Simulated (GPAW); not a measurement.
# InTe (Fm-3m) in GPAW: further runs

One crystal, InTe, is run at these levels: PBE, LDA; tasks: band structure.

Everything below comes from runs of GPAW 26.7.0. Logs are shortened: lines on timing, memory, paths and dates and some standing lists are left out, and cuts for length are marked. The log counts tension as positive stress, the text compression.

## Step 1: Starting point

Symmetry: Fm-3m, No. 225, cubic system. The conventional cell has a = 6.160 Å, b = 6.160 Å, c = 6.160 Å, α = 90.00°, β = 90.00°, γ = 90.00°. Te (site symmetry m-3m) has 6 In at 3.08 Å as nearest neighbours. In (site symmetry m-3m) is surrounded by 6 Te at 3.08 Å.

## Step 2: Band structure, PBE

Contents of run.py:

```python
from ase.dft.bandgap import bandgap
from ase.io import read, write
from ase.units import GPa
from gpaw import GPAW, PW

atoms = read('POSCAR')

calc = GPAW(mode=PW(600),
            xc='PBE',
            kpts={'size': (8, 8, 8), 'gamma': True},
            occupations={'name': 'fermi-dirac', 'width': 0.05},
            nbands=18,
            convergence={'density': 1e-05, 'energy': 1e-05},
            maxiter=150,
            txt='gpaw.txt')
atoms.calc = calc
energy = atoms.get_potential_energy()
forces = atoms.get_forces()
stress = atoms.get_stress()
calc.write('gs.gpw')
write('result.traj', atoms)
print(f'Energy: {energy:.6f} eV')
print('Forces (eV/A):')
print(forces.round(4))
print('Stress (GPa):', (stress / GPa).round(3))
print('Fermi level:', round(calc.get_fermi_level(), 4), 'eV')
print(f'Gap: {bandgap(calc)[0]:.4f} eV, direct: {bandgap(calc, direct=True)[0]:.4f} eV')

path = atoms.cell.bandpath('GXWKGLUWLK,UX', npoints=80, eps=1e-4)
bs_calc = calc.fixed_density(kpts=path, symmetry='off', nbands=30,
                             convergence={'bands': 'CBM+6.0', 'eigenstates': 1e-6}, txt='bands.txt')
bs = bs_calc.band_structure()
bs.write('bs.json')
print(f'Gap on the path: {bandgap(bs_calc)[0]:.4f} eV')
```

Contents of POSCAR:

```
InTe
1.0
    0.0000000000      3.0800000000      3.0800000000
    3.0800000000      0.0000000000      3.0800000000
    3.0800000000      3.0800000000      0.0000000000
Te In
1 1
Direct
    0.5000000000      0.5000000000      0.5000000000
    0.0000000000      0.0000000000      0.0000000000
```

Potentials or basis: GPAW PAW data sets (gpaw-data 1.2.1), pw.

The run is started by

```
> OMP_NUM_THREADS=1 python run.py
```

gpaw.txt:

```text
__  _  _
 | _ |_)|_||  |
 |__||  | ||/\| - 26.7.0

Input parameters:
  mode=PW(ecut=600.0),
  convergence={'density': 1e-05, 'energy': 1e-05},
  kpts=MonkhorstPack(size=(8, 8, 8), gamma=True),
  maxiter=150,
  nbands=18,
  occupations=Occupations(name='fermi-dirac', width=0.05),
  xc=XC(name='PBE')

Diagonalizing LCAO Hamiltonian
Converting LCAO to pw mode

                Te

       In

Atoms  # Å, Bohr magnetons
|   | symbol |        x |        y |        z |    initial magnetic moments |
|---|--------|----------|----------|----------|-----------------------------|
| 0 |     Te | 3.080000 | 3.080000 | 3.080000 | ( 0.0000,  0.0000,  0.0000) |
| 1 |     In | 0.000000 | 0.000000 | 0.000000 | ( 0.0000,  0.0000,  0.0000) |

Unit cell  # Å
| periodic |        x |        y |        z |  lengths |    angles |
|----------|----------|----------|----------|----------|-----------|
|      yes | 0.000000 | 3.080000 | 3.080000 | 4.355778 | 60.000000 |
|      yes | 3.080000 | 0.000000 | 3.080000 | 4.355778 | 60.000000 |
|      yes | 3.080000 | 3.080000 | 0.000000 | 4.355778 | 60.000000 |

Number of symmetries: 48
[... 51 lines left out ...]

BZ-sampling:
  Number of BZ points: 512
  Number of IBZ points: 29

  Monkhorst-Pack size: [8, 8, 8]
  Monkhorst-Pack shift: [0.0625, 0.0625, 0.0625]

K-points  # in reciprocal-cell coordinates
|     |                                coordinates |     weight |
|-----|--------------------------------------------|------------|
|   0 | (  0.00000000,   0.00000000,   0.00000000) | 0.00195312 |
|   1 | (  0.12500000,   0.12500000,   0.00000000) | 0.01171875 |
|   2 | (  0.12500000,   0.12500000,   0.12500000) | 0.01562500 |
|   3 | (  0.25000000,   0.12500000,   0.12500000) | 0.02343750 |
|   4 | (  0.25000000,   0.25000000,   0.00000000) | 0.01171875 |
|   5 | (  0.25000000,   0.25000000,   0.12500000) | 0.04687500 |
|   6 | (  0.25000000,   0.25000000,   0.25000000) | 0.01562500 |
|   7 | (  0.37500000,   0.25000000,  -0.37500000) | 0.04687500 |
|   8 | (  0.37500000,   0.25000000,   0.12500000) | 0.04687500 |
|   9 | (  0.37500000,   0.25000000,   0.25000000) | 0.04687500 |
| ... |                                            |            |
|  28 | (  0.50000000,   0.50000000,   0.50000000) | 0.00781250 |

Plane wave coefficients: 1964
Cutoff: 600.0 eV

Spin-components: 1 (collinear spins)
Bands:           18
Projectors:      11
Spin-degeneracy: 2
Datatype:        complex128

Parallelization:
  kpt:    1
  domain: 1
  band:   1

Density:
  Valence electrons: 19.0
  Components: 1
  Grid points: [25 25 25]
  Charge: 0.0  # |e|

Potential:
  Grid points: [25 25 25]

species:
  Te:
    name:    Tellurium
    Z:       52.0
    valence: 6
    core:    46
    charge:  0.0  # [|e|]
    compensation charges:
      type: gauss
      rc: 0.36  # [Å]
      lmax: 2
    cutoffs:
      filter: 2.09  # [Å]
      core: 3.17  # [Å]
    projectors
    | kind |    occ | energy [eV] | rcut [Å] |
    |------|--------|-------------|----------|
    |   5s |  2.000 |     -15.089 |    1.180 |
    |   5p |  4.000 |      -5.955 |    1.196 |
    |    s |        |      12.123 |    1.180 |
    |    p |        |      21.256 |    1.196 |
    |    d |        |       0.000 |    1.238 |

    Using partial waves for Te as LCAO basis

  In:
    name:    Indium
    Z:       49.0
    valence: 13
    core:    36
    charge:  0.0  # [|e|]
    compensation charges:
      type: gauss
      rc: 0.36  # [Å]
      lmax: 2
    cutoffs:
      filter: 2.09  # [Å]
      core: 2.48  # [Å]
    projectors
    | kind |    occ | energy [eV] | rcut [Å] |
    |------|--------|-------------|----------|
    |   5s |  2.000 |      -8.203 |    1.185 |
    |   5p |  1.000 |      -2.521 |    1.244 |
    |   4d | 10.000 |     -18.629 |    1.148 |
    |    s |        |      19.008 |    1.185 |
    |    p |        |      24.691 |    1.244 |
    |    d |        |       8.583 |    1.148 |

    Using partial waves for In as LCAO basis

Reference energy: -344766.103094  # eV

eigensolver:
  PPCG
  Converge bands: occupied
  niter=2

density mixing:
  MSR1-Mixer
  Pratt-step length: 0.05
  Maximum mixing coefficient: 0.75
  Old densities: 10
  SVD Regularization: 0.005
  Good broyden scale: 1.0
  Trust region scale: 1.0
  Backstep threshold: 4.0
  History deletion threshold: 6.0
  Fourier metric: weight=20.0, sigma=0.015

occupation numbers:
  Fermi-Dirac:
    width: 0.0500  # eV

poisson solver:
  ecut: 4800.0  # eV

xc functional:
  name: PBE with 2 nearest neighbor stencil

convergence criteria:
- Maximum integral of absolute [dens]ity change: 1e-05 electrons / valence electron
- Maximum [total energy] change in last 3 cyles: 1e-05 eV / valence electron
- Maximum integral of absolute [eigenst]ate change: 4e-08 eV^2 / valence electron
maximum number of iterations: 150

SCF iterations
|iter     | |      energy | eigst |  dens |
|---------|-|-------------|-------|-------|
|iter:   1| |   -6.576697 | -0.29 |       |
|iter:   2| |   -6.569335 | -2.33 | -1.45 |
|iter:   3| |   -6.532924 | -2.40 | -1.48 |
|iter:   4| |   -6.534195 | -3.57 | -2.06 |
|iter:   5| |   -6.534472 | -4.64 | -2.60 |
|iter:   6| |   -6.534490 | -5.98 | -3.20 |
|iter:   7| |   -6.534490c| -7.53c| -4.08 |
|iter:   8| |   -6.534490c| -7.50c| -4.67 |
|iter:   9| |   -6.534490c| -8.49c| -5.82c|

Converged in 9 steps
Energy contributions relative to reference atoms: (reference = -344766.103094)

Energy contributions:
  Kinetic:          22.468118
  Coulomb:         -20.929797
  Zero:              0.301234
  External:          0.000000
  Xc:               -8.368644
  Entropy:          -0.010803
  Spinorbit:         0.000000
  ----------------------------
  Free energy:      -6.539891
  Extrapolated:     -6.534490

dipole moment: (-20.745606, -20.745606, -20.745606)  # |e|*Ang

Fermi level: 6.777
Eigenvalues  # (at kpt = [0.000, 0.000, 0.000])
| band index |      eig [eV] | occ [0-2] |
|------------|---------------|-----------|
|          0 |        -7.943 |     2.000 |
|        ... |               |           |
|          2 |        -7.918 |     2.000 |
|          3 |        -7.918 |     2.000 |
|          4 |        -7.918 |     2.000 |
|          5 |        -5.933 |     2.000 |
|          6 |         4.477 |     2.000 |
|          7 |         5.030 |     2.000 |
[... 8 lines left out ...]
|         16 |        13.909 |     0.000 |
|         17 |        14.791 |     0.000 |

No gap
No difference between direct/indirect transitions

Forces  # eV/Ang
|       x |        y |        z |
|---------|----------|----------|
| 0.00000 |  0.00000 |  0.00000 |  # Te   0
| 0.00000 | -0.00000 | -0.00000 |  # In   1

Stress tensor  # eV/Ang^3
|         x |         y |         z |
|-----------|-----------|-----------|
| -0.016471 |  0.000000 |  0.000000 |
|  0.000000 | -0.016471 | -0.000000 |
|  0.000000 | -0.000000 | -0.016471 |

# Writing to gs.gpw (mode='')
```

bands.txt:

```text
Diagonalizing LCAO Hamiltonian
Converting LCAO to pw mode
convergence criteria:
- Maximum integral of absolute [eigenst]ate change: 1e-06 eV^2 / valence electron
maximum number of iterations: 150

SCF iterations
|iter     | |      energy | eigst |  dens |
|---------|-|-------------|-------|-------|
|iter:   1| |             | +0.16 |       |
[... 86 lines left out ...]
         [0.40277778, 0.40277778, 0.69444444],
         [0.38888889, 0.38888889, 0.72222222],
         [0.375     , 0.375     , 0.75      ],
         [0.625     , 0.25      , 0.625     ],
         [0.59375   , 0.1875    , 0.59375   ],
         [0.5625    , 0.125     , 0.5625    ],
         [0.53125   , 0.0625    , 0.53125   ],
         [0.5       , 0.        , 0.5       ]])),
  maxiter=150,
  nbands=30,
  occupations=Occupations(name='fermi-dirac', width=0.05),
  symmetry=Symmetry(point_group=False, time_reversal=False),
  xc=XC(name='PBE')
```

Run time: 45 s. Hardware: 1 thread of Intel Xeon Platinum 8375C at 2.90GHz (Ice Lake), shared host; peak memory 0.3 GiB.

What came out:

| Item | Value |
| --- | --- |
| Free energy | -6.5399 eV |
| Pressure | 2.6 GPa |
| Band gap along the path | none (metal or under the smearing width) |

Levels at the corners of the path, in eV from the Fermi level:
```csv
point,band 6,band 7,band 8,band 9,band 10,band 11,band 12,band 13,band 14,band 15
Γ,-12.71,-2.30,-1.75,-1.75,-1.75,5.20,5.20,5.20,5.48,5.48
X,-10.91,-5.37,-4.10,-3.39,-3.39,2.68,6.80,6.80,7.99,10.48
W,-10.92,-5.60,-4.55,-4.55,0.23,2.47,5.23,5.23,8.05,8.05
K,-10.98,-5.84,-4.93,-2.86,-1.53,3.94,4.65,5.71,6.69,9.14
Γ,-12.71,-2.30,-1.75,-1.75,-1.75,5.20,5.20,5.20,5.48,5.48
L,-11.53,-7.09,-1.48,-1.48,1.03,1.84,1.84,2.04,8.62,9.70
U,-10.98,-5.84,-4.93,-2.86,-1.53,3.94,4.65,5.71,6.69,9.14
W,-10.92,-5.60,-4.55,-4.55,0.23,2.47,5.23,5.23,8.05,8.05
L,-11.53,-7.09,-1.48,-1.48,1.03,1.84,1.84,2.04,8.62,9.70
K,-10.98,-5.84,-4.93,-2.86,-1.53,3.94,4.65,5.71,6.69,9.14
U,-10.98,-5.84,-4.93,-2.86,-1.53,3.94,4.65,5.71,6.69,9.14
X,-10.91,-5.37,-4.10,-3.39,-3.39,2.68,6.80,6.80,7.99,10.48
```

Caveat: spin-orbit coupling is left out, which moves the levels of the heavy elements.

## Step 3: Band structure, PBE, spin-orbit coupling, no magnetisation

Changes to run.py since step 2:

```diff
@@ -1 +1,2 @@
+import numpy as np
 from ase.dft.bandgap import bandgap
@@ -4,2 +5,3 @@
 from gpaw import GPAW, PW
+from gpaw.spinorbit import soc_eigenstates
 
@@ -9,3 +11,3 @@
             xc='PBE',
-            kpts={'size': (8, 8, 8), 'gamma': True},
+            kpts={'size': (6, 6, 6), 'gamma': True},
             occupations={'name': 'fermi-dirac', 'width': 0.05},
@@ -28,3 +30,3 @@
 
-path = atoms.cell.bandpath('GXWKGLUWLK,UX', npoints=80, eps=1e-4)
+path = atoms.cell.bandpath('GXWKGLUWLK,UX', npoints=100, eps=1e-4)
 bs_calc = calc.fixed_density(kpts=path, symmetry='off', nbands=30,
@@ -34 +36,7 @@
 print(f'Gap on the path: {bandgap(bs_calc)[0]:.4f} eV')
+
+soc = soc_eigenstates(bs_calc, theta=0, phi=0)
+np.savetxt('soc_bands.dat', soc.eigenvalues(), fmt='%.4f')
+mesh = soc_eigenstates('gs.gpw', theta=0, phi=0)
+np.savetxt('soc_mesh.dat', mesh.eigenvalues(), fmt='%.4f')
+print('Fermi level with spin-orbit coupling:', round(mesh.fermi_level, 4), 'eV')
```

POSCAR is that of step 2.

Potentials or basis: GPAW PAW data sets (gpaw-data 1.2.1), pw.

The run is started by

```
> OMP_NUM_THREADS=1 python run.py
```

Wall time 55 s (1 thread of Intel Xeon Platinum 8375C at 2.90GHz (Ice Lake), shared host); peak memory 0.34 GiB.

It converged, with:

* Free energy: -6.5042 eV
* Pressure: 2.5 GPa
* Band gap along the path: none (metal or under the smearing width)

Levels at the corners of the path, in eV from the Fermi level:
```tsv
point	band 17	band 18	band 19	band 20	band 21	band 22	band 23	band 24
Γ	-1.17	-1.17	-1.17	-1.17	4.92	4.92	5.71	5.71
X	-3.39	-3.39	-2.89	-2.89	2.94	2.94	6.65	6.65
W	-4.18	-4.18	0.48	0.48	2.71	2.71	5.38	5.38
K	-2.63	-2.63	-1.26	-1.26	4.16	4.16	4.90	4.90
Γ	-1.17	-1.17	-1.17	-1.17	4.92	4.92	5.71	5.71
L	-0.93	-0.93	1.25	1.25	1.97	1.97	2.24	2.24
U	-2.63	-2.63	-1.26	-1.26	4.16	4.16	4.90	4.90
W	-4.18	-4.18	0.48	0.48	2.71	2.71	5.38	5.38
L	-0.93	-0.93	1.25	1.25	1.97	1.97	2.24	2.24
K	-2.63	-2.63	-1.26	-1.26	4.16	4.16	4.90	4.90
U	-2.63	-2.63	-1.26	-1.26	4.16	4.16	4.90	4.90
X	-3.39	-3.39	-2.89	-2.89	2.94	2.94	6.65	6.65
```

Caveat: spin-orbit coupling was added after a scalar SCF, so levels and gaps hold it while energy, forces, pressure and moments don't; this program's spin-orbit splittings come out too wide for heavy elements.

## Step 4: Band structure, LDA

Changes to run.py since step 3:

```diff
@@ -1,2 +1 @@
-import numpy as np
 from ase.dft.bandgap import bandgap
@@ -5,9 +4,8 @@
 from gpaw import GPAW, PW
-from gpaw.spinorbit import soc_eigenstates
 
-atoms = read('POSCAR')
+atoms = read('InTe.xyz')
 
 calc = GPAW(mode=PW(600),
-            xc='PBE',
-            kpts={'size': (6, 6, 6), 'gamma': True},
+            xc='LDA',
+            kpts={'size': (8, 8, 8), 'gamma': True},
             occupations={'name': 'fermi-dirac', 'width': 0.05},
@@ -36,7 +34 @@
 print(f'Gap on the path: {bandgap(bs_calc)[0]:.4f} eV')
-
-soc = soc_eigenstates(bs_calc, theta=0, phi=0)
-np.savetxt('soc_bands.dat', soc.eigenvalues(), fmt='%.4f')
-mesh = soc_eigenstates('gs.gpw', theta=0, phi=0)
-np.savetxt('soc_mesh.dat', mesh.eigenvalues(), fmt='%.4f')
-print('Fermi level with spin-orbit coupling:', round(mesh.fermi_level, 4), 'eV')
```

Contents of InTe.xyz:

```xyz
2
Lattice="0.0000000000 3.0800000000 3.0800000000 3.0800000000 0.0000000000 3.0800000000 3.0800000000 3.0800000000 0.0000000000" Properties=species:S:1:pos:R:3 pbc="T T T"
Te     3.0800000000      3.0800000000      3.0800000000
In     0.0000000000      0.0000000000      0.0000000000
```

Potentials or basis: the program's PAW data sets (release 1.2.1) made for this functional, pw.

The run is started by

```
> OMP_NUM_THREADS=1 python run.py
```

gpaw.txt:

```text
__  _  _
 | _ |_)|_||  |
 |__||  | ||/\| - 26.7.0

Input parameters:
  mode=PW(ecut=600.0),
  convergence={'density': 1e-05, 'energy': 1e-05},
  kpts=MonkhorstPack(size=(8, 8, 8), gamma=True),
  maxiter=150,
  nbands=18,
  occupations=Occupations(name='fermi-dirac', width=0.05),
  xc=XC(name='LDA')

Diagonalizing LCAO Hamiltonian
Converting LCAO to pw mode

                Te

       In

Atoms  # Å, Bohr magnetons
|   | symbol |        x |        y |        z |    initial magnetic moments |
|---|--------|----------|----------|----------|-----------------------------|
| 0 |     Te | 3.080000 | 3.080000 | 3.080000 | ( 0.0000,  0.0000,  0.0000) |
| 1 |     In | 0.000000 | 0.000000 | 0.000000 | ( 0.0000,  0.0000,  0.0000) |

Unit cell  # Å
| periodic |        x |        y |        z |  lengths |    angles |
|----------|----------|----------|----------|----------|-----------|
|      yes | 0.000000 | 3.080000 | 3.080000 | 4.355778 | 60.000000 |
|      yes | 3.080000 | 0.000000 | 3.080000 | 4.355778 | 60.000000 |
[... 198 lines left out ...]

Converged in 9 steps
Energy contributions relative to reference atoms: (reference = -344471.786565)

Energy contributions:
  Kinetic:          18.243999
  Coulomb:         -17.172881
  Zero:              0.251566
  External:          0.000000
  Xc:               -9.212386
  Entropy:          -0.010536
  Spinorbit:         0.000000
  ----------------------------
  Free energy:      -7.900238
  Extrapolated:     -7.894970

dipole moment: (-20.903867, -20.903867, -20.903867)  # |e|*Ang

Fermi level: 6.387
Eigenvalues  # (at kpt = [0.000, 0.000, 0.000])
| band index |      eig [eV] | occ [0-2] |
|------------|---------------|-----------|
|          0 |        -8.183 |     2.000 |
|        ... |               |           |
|          2 |        -8.153 |     2.000 |
|          3 |        -8.153 |     2.000 |
|          4 |        -8.153 |     2.000 |
|          5 |        -6.319 |     2.000 |
|          6 |         3.944 |     2.000 |
|          7 |         4.714 |     2.000 |
[... 8 lines left out ...]
|         16 |        13.518 |     0.000 |
|         17 |        14.561 |     0.000 |

No gap
No difference between direct/indirect transitions

Forces  # eV/Ang
|       x |       y |       z |
|---------|---------|---------|
| 0.00000 | 0.00000 | 0.00000 |  # Te   0
| 0.00000 | 0.00000 | 0.00000 |  # In   1

Stress tensor  # eV/Ang^3
|         x |         y |         z |
|-----------|-----------|-----------|
|  0.010495 | -0.000000 | -0.000000 |
| -0.000000 |  0.010495 | -0.000000 |
| -0.000000 | -0.000000 |  0.010495 |

# Writing to gs.gpw (mode='')
```

It took 71 s on 1 thread of Intel Xeon Platinum 8375C at 2.90GHz (Ice Lake), shared host; peak memory 0.33 GiB.

Results:

- Free energy: -7.9002 eV
- Pressure: -1.7 GPa
- Band gap along the path: none (metal or under the smearing width)

Levels at the corners of the path, in eV from the Fermi level:
| point | band 7 | band 8 | band 9 | band 10 | band 11 | band 12 | band 13 | band 14 |
| --- | --- | --- | --- | --- | --- | --- | --- | --- |
| Γ | -2.44 | -1.67 | -1.67 | -1.67 | 5.17 | 5.17 | 5.17 | 5.60 |
| X | -5.30 | -4.18 | -3.32 | -3.32 | 2.76 | 6.75 | 6.75 | 7.92 |
| W | -5.61 | -4.48 | -4.48 | 0.25 | 2.46 | 5.28 | 5.28 | 8.01 |
| K | -5.84 | -4.86 | -2.78 | -1.53 | 3.98 | 4.66 | 5.70 | 6.69 |
| Γ | -2.44 | -1.67 | -1.67 | -1.67 | 5.17 | 5.17 | 5.17 | 5.60 |
| L | -7.08 | -1.39 | -1.39 | 1.00 | 1.86 | 1.86 | 1.98 | 8.60 |
| U | -5.84 | -4.86 | -2.78 | -1.53 | 3.98 | 4.66 | 5.70 | 6.69 |
| W | -5.61 | -4.48 | -4.48 | 0.25 | 2.46 | 5.28 | 5.28 | 8.01 |
| L | -7.08 | -1.39 | -1.39 | 1.00 | 1.86 | 1.86 | 1.98 | 8.60 |
| K | -5.84 | -4.86 | -2.78 | -1.53 | 3.98 | 4.66 | 5.70 | 6.69 |
| U | -5.84 | -4.86 | -2.78 | -1.53 | 3.98 | 4.66 | 5.70 | 6.69 |
| X | -5.30 | -4.18 | -3.32 | -3.32 | 2.76 | 6.75 | 6.75 | 7.92 |

Caveat: spin-orbit coupling is left out, which moves the levels of the heavy elements.

## Step 5: Summary

```csv
level,potentials or basis,spin,k mesh,band points,spin axis theta (degrees),spin axis phi (degrees),soc after scf,pressure (GPa)
PBE,"GPAW PAW data sets (gpaw-data 1.2.1), pw",off,8 × 8 × 8,80,-,-,-,2.6
PBE,"GPAW PAW data sets (gpaw-data 1.2.1), pw","SOC, no magnetisation",6 × 6 × 6,100,0,0,second variation,2.5
LDA,"the program's PAW data sets (release 1.2.1) made for this functional, pw",off,8 × 8 × 8,100,-,-,-,-1.7
```

Alike in all rows: task band structure; cell as given; cutoff (eV) 600; smearing fermi-dirac 0.05 eV.

Caveats: spin-orbit coupling is left out, which moves the levels of the heavy elements (some runs); spin-orbit coupling was added after a scalar SCF, so levels and gaps hold it while energy, forces, pressure and moments don't (some runs); this program's spin-orbit splittings come out too wide for heavy elements (some runs).

Total energies depend on the potentials used, so only differences within one code and one set of settings carry meaning.
